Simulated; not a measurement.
Cell and atoms are relaxed with the symmetry kept. Start:

```
Na Ti O
1.0
     1.50659    0.86983    5.39905
    -1.50659    0.86983    5.39905
     0.00000   -1.73966    5.39905
Na Ti O
1 1 2
Direct
  0.00000 0.00000 0.00000
  0.50000 0.50000 0.50000
  0.76380 0.76380 0.76380
  0.23620 0.23620 0.23620
```

Level of theory: DFT PBE, scalar-relativistic, plane waves, PAW.

Plane waves to 420 eV, a k mesh through Γ of 18×18×18 on the computed 4-atom cell and Gaussian smearing (0.10 eV); collinear spin from starting moments 0 0.48 0 0 μB.

**Question.** What does it relax to?

**Answer.** The volume increases by 0.13 Å³/atom to 10.74 Å³/atom, and the energy falls by 4.1 meV/atom. The cell ends with a moment of 0.00 μB (only this magnetic start was tried). Final structure:
```cif
data_structure
_symmetry_space_group_name_H-M 'R-3m:H'
_symmetry_Int_Tables_number 166
_cell_length_a 2.9922
_cell_length_b 2.9922
_cell_length_c 16.6227
_cell_angle_alpha 90.000
_cell_angle_beta 90.000
_cell_angle_gamma 120.000
_cell_volume 128.88
loop_
_atom_site_label
_atom_site_type_symbol
_atom_site_symmetry_multiplicity
_atom_site_Wyckoff_symbol
_atom_site_fract_x
_atom_site_fract_y
_atom_site_fract_z
_atom_site_occupancy
Na1 Na 3 a 0.00000 0.00000 0.00000 1
Ti1 Ti 3 b 0.66667 0.33333 0.83333 1
O1 O 6 c 0.00000 0.00000 0.76380 1
```

Cost: 1 run of about 11 core-minutes, on Arm Neoverse V2 (shared hosts).